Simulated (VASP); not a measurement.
**SiC (Moissanite 3C) under changes of volume**

One of the cells (10.553 Å³/atom); the others are scaled copies at fixed shape and fractional positions:

```
Si C
1.0
     0.00000    2.19343    2.19343
     2.19343    0.00000    2.19343
     2.19343    2.19343    0.00000
Si C
1 1
Direct
  0.00000 0.00000 0.00000
  0.75000 0.75000 0.75000
```

* Program: VASP 6.6.1
* Functional: r2SCAN
* Potentials or basis: VASP PAW PBE potentials, release 64 (Si, C)
* Cutoff: 520 eV
* k mesh: 10 × 10 × 10
* Occupations: fermi-dirac, width 0.05 eV
* Spin: no spin polarisation

| volume (Å³/atom) | energy over the lowest point (meV/atom) | pressure (GPa) | gap on the mesh (eV) |
| --- | --- | --- | --- |
| 9.725 | 24.94 | 15.3 | 1.68 |
| 9.932 | 8.93 | 9.5 | 1.70 |
| 10.139 | 0.00 | 4.3 | 1.71 |
| 10.553 | ? | ? | ? |
| 10.760 | 9.41 | -8.6 | 1.75 |
| 10.967 | 22.80 | -12.2 | 1.76 |

Question: What does the run at 10.553 Å³/atom give?

Answer: Energy over the lowest point 0.81 meV/atom; pressure -4.7 GPa; gap on the mesh 1.74 eV.

Worked out: A Birch-Murnaghan fit of order 3 (a polynomial in V^(-2/3)) to the other rows has its minimum at 10.33 Å³/atom with B0 = V·E''(V) = 227 GPa and B' = 3.9. It gives 0.81 meV/atom at 10.553 Å³/atom, against the run's 0.81, and -dE/dV = -4.7 GPa, against -4.7. A straight line through the other rows of the gap, of slope 0.654 eV per unit of ln V, gives 1.74 eV, against the run's 1.74.

Energies are extrapolated to zero smearing.

Caveats: the PAW data sets were made with another functional, which shifts forces and pressure a little.

A mesh can miss the band edges.

Run times: 6 timed runs behind this (r2SCAN equation of state; inputs of 2 atoms) took 19 to 22 s of wall time each (median 20 s), on one MPI rank of Intel Xeon Platinum 8488C (Sapphire Rapids). Launch command: `mpirun -np 1 vasp_std > vasp.out`. The hosts were shared with other jobs.
